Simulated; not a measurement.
Calculated field gradients at the nuclei for Mg2SnO4

The cell is a Materials Project structure (computed, not necessarily an observed phase).

Space group Fd-3m:1 (No. 227); a = 8.6799 Å.

```
site  Wyckoff  site symmetry       x       y       z
  Mg      16d           .-3m  0.3750  0.3750  0.6250
  Sn       8a           -43m  0.7500  0.7500  0.2500
   O      32e            .3m  0.6173  0.8827  0.1173
```

One atom of each set is listed; the run and its k-mesh use a cell of 14 atoms with edges of 6.14, 6.14, 6.14 Å.

Computed with an electronic-structure code: DFT, PBE, plane waves and PAW, with spin–orbit coupling, 420 eV cutoff, Γ-centred 5×5×5 k-points, Fermi–Dirac smearing 0.02 eV.

V_zz is the principal component of the electric field gradient with the largest magnitude, η = (V_xx − V_yy)/V_zz and C_Q = eQV_zz/h.

²⁵Mg: I = 5/2, Q = 199.4 mb; ¹⁷O: I = 5/2, Q = -25.58 mb. Quadrupole moments are those of Pyykkö's year-2017 table.

(1) What field gradients does the calculation give at each kind of site?

## Answers

(1) 

```
site  atoms                     first shell  V_xx, V_yy, V_zz (10²¹ V/m²)     η  C_Q (MHz)
  Mg      4                   6 O at 2.10 Å          -0.065, -0.065, 0.13  0.00      0.627
  Sn      2                   4 O at 2.00 Å              0.00, 0.00, 0.00     –          –
   O      8  1 Sn at 2.00 Å, 3 Mg at 2.10 Å           -5.06, -5.06, 10.12  0.00      -6.26
```

An axis of threefold or higher order runs through Mg and O, so V_zz lies along it and η is zero. Sn sits on a cubic site, where every gradient vanishes.

Sn has no stable isotope with a ground-state quadrupole moment in the table, so no C_Q is given.

Hardware: 1 thread of Intel Xeon 6975P-C (Granite Rapids) (x86_64; 48 cores open to the job, memory cap 2.5 GiB, no GPU), a shared host with a load of 0.6 a core. Wall time 48 s, CPU time 48 s, peak memory 1.1 GiB.
